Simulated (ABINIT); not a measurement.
A calculation with ABINIT 10.8.3 (patched build) of TePd (native input, structure typed inline):

Contents of run.abi:

```
# Pseudopotentials
pp_dirpath "./"
pseudos "Te.GGA_PBE-JTH.xml, Pd.GGA_PBE-JTH.xml"

# Structure
acell 4.1521 4.1521 5.6719 Angstrom
rprim
     1.0000000000     0.0000000000     0.0000000000
    -0.5000000000     0.8660254038     0.0000000000
     0.0000000000     0.0000000000     1.0000000000
ntypat 2
znucl 52 46
natom 4
typat 1 1 2 2
xred
     0.6666666667     0.3333333333     0.7500000000
     0.3333333333     0.6666666667     0.2500000000
     0.0000000000     0.0000000000     0.5000000000
     0.0000000000     0.0000000000     0.0000000000

# Plane-wave basis
ecut 22.0
pawecutdg 44.0

# k points
kptopt 1
ngkpt 7 7 5
nshiftk 1
shiftk 0.0 0.0 0.0

# Exchange and correlation
ixc 11

# Bands and occupations
nband 29
occopt 3
tsmear 0.05 eV

# SCF cycle
nstep 100
tolvrs 1.0e-9

# Output
iomode 3
prtwf 0
prtden 0
prteig 0
prtebands 0
```

Potentials or basis: JTH PAW PBE v2.0.

Launch:

```bash
$ abinit run.abi > log 2>&1
```

Q: Write the same calculation in another form: ASE script, structure typed inline.

A: As run:

Contents of run.py:

```python
import json, os
import numpy as np
from ase.units import GPa
from ase.calculators.abinit import Abinit, AbinitProfile
from ase import Atoms

atoms = Atoms(['Te', 'Te', 'Pd', 'Pd'],
              cell=[[4.1521, 0.0, 0.0], [-2.07605, 3.5958240791, 0.0], [0.0, 0.0, 5.6719]],
              scaled_positions=[[0.6666666667, 0.3333333333, 0.75], [0.3333333333, 0.6666666667, 0.25], [0.0, 0.0, 0.5], [0.0, 0.0, 0.0]],
              pbc=True)

profile = AbinitProfile(command='abinit', pp_paths=[os.path.abspath('pseudos')])
params = dict(
    pps='pawxml', xc='PBE',
    ecut=598.6505,
    pawecutdg=1197.301,
    kptopt=1,
    ngkpt=[7, 7, 5],
    nshiftk=1,
    shiftk=[0.0, 0.0, 0.0],
    ixc=11,
    nband=29,
    occopt=3,
    tsmear=0.05,
    nstep=100,
    tolvrs=1e-09,
    prtwf=0,
    prtden=0,
)

atoms.calc = Abinit(profile=profile, directory='run', **params)
energy = atoms.get_potential_energy()
forces = atoms.get_forces()
stress = atoms.get_stress()
print(f'energy {energy:.6f} eV')
print('forces (eV/A)')
print(np.round(forces, 5))
print('stress (GPa, Voigt, tension positive)', np.round(stress / GPa, 4))
json.dump(dict(energy=energy, forces=forces.tolist(), stress=stress.tolist(), cell=atoms.cell.tolist(), frac=atoms.get_scaled_positions(wrap=False).tolist()), open('results.json', 'w'))
```

Potentials or basis: JTH PAW PBE v2.0.

The run is started by

```bash
$ python run.py
```

Both were run:

|  | native input, structure typed inline | ASE script, structure typed inline |
| --- | --- | --- |
| Pressure | 5.6 GPa | 5.6 GPa |
| Band gap on the k mesh | none (metal or under the smearing width) | none (metal or under the smearing width) |
| Valence electrons inside the program's atomic spheres | Te 3.08; Pd 16.95 | Te 3.08; Pd 16.95 |

Keys that steer only the numerical path or the files written may differ.

Cost: of two timed runs behind this (PBE single point; inputs of 4 atoms), the shorter took 2.9 min of wall time and the longer 3.1 min, on one thread of Arm Neoverse V1. The hosts were shared, so the times are rough.
